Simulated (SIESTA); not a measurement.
The system is TaRu.

```
Ta Ru
1.0
     3.05300    0.00000    0.00000
     0.00000    3.05300    0.00000
     0.00000    0.00000    3.38900
Ta Ru
1 1
Direct
  0.50000 0.50000 0.50000
  0.00000 0.00000 0.00000
```

- Program: SIESTA 5.4.2
- Task: relaxation of cell and atoms
- Functional: PBEsol
- Potentials or basis: PseudoDojo 0.4 standard (PBEsol files)
- Basis: TZTP (energy shift 0.02 Ry)
- Grid cutoff: 1200 Ry
- Energy shift: 0.02 Ry
- k mesh: 7 × 7 × 6
- Occupations: fermi-dirac, width 0.05 eV
- Spin: no spin polarisation

At the start: pressure -12.3 GPa; volume 15.79 Å³/atom.

How do energy, volume and symmetry change on relaxing?

Over 11 steps the energy falls by 32.2 meV/atom and the volume is 15.06 Å³/atom (-4.7 %); space group P4/mmm (No. 123, to 0.05 Å).

Step by step:
```csv
step,energy change (eV),largest force (eV/Å),pressure (GPa),volume (Å³)
1,0.0000,0.0000,-12.33,31.59
2,-0.0143,0.0000,-11.02,31.40
3,-0.0618,0.0000,2.10,29.92
4,0.0603,0.0000,-16.98,32.23
5,0.0785,0.0000,-18.05,32.39
6,-0.0632,0.0000,0.45,30.08
7,-0.0632,0.0000,1.11,30.01
8,-0.0637,0.0000,1.93,29.92
9,-0.0644,0.0000,-0.28,30.14
10,-0.0644,0.0000,0.07,30.10
11,-0.0644,0.0000,-0.01,30.11
```

Final structure:
```
Ta Ru
1.0
     3.01567    0.00000    0.00000
     0.00000    3.01567    0.00000
     0.00000    0.00000    3.31094
Ta Ru
1 1
Cartesian
  1.5078 1.5078 1.6555
  0.0000 0.0000 0.0000
```

Caveat: semicore shells carry a single zeta, which can move pressures by several GPa and volumes by a few percent; the basis of atomic orbitals isn't converged, which shifts pressures, moduli and gaps.

Run time: the PBEsol cell relaxation behind this (2 atoms in its input) took 9.1 min of wall time on one thread of Intel Xeon 6975P-C (Granite Rapids). Command: `siesta TaRu.fdf > TaRu.out 2>&1`. The host was shared, so the time is rough.
